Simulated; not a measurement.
The system is Sn.

```
Sn
1.0
    -1.72654    1.77555    2.33834
     1.72654   -1.77555    2.33834
     1.72654    1.77555   -2.33834
Sn
1
Direct
  0.00000 0.00000 0.00000
```

This isn't the form of Sn at room conditions, which is tetragonal (white tin).

Base run:

```yaml
Program: an electronic-structure code
Functional: LDA
Potentials_or_basis: all-electron LAPW, scalar-relativistic
Cutoff: 155 eV (chosen from the basis error)
Basis_error_allowed: 0.001 eV/atom
k_mesh: 11 × 11 × 11
Occupations: fermi-dirac, width 0.05 eV
Spin: no spin polarisation
```

Its results: pressure -4.8 GPa.

The run is repeated on the same cell with these changes: functional from LDA to r2SCAN. What comes out?

Pressure -2.2 GPa.

Wall times: LDA band structure, 14 s; r2SCAN band structure, 17 s. They ran on one thread of Arm Neoverse V2. The times give a sense of scale, and aren't a controlled comparison. The hosts were shared, and the program was a development build.
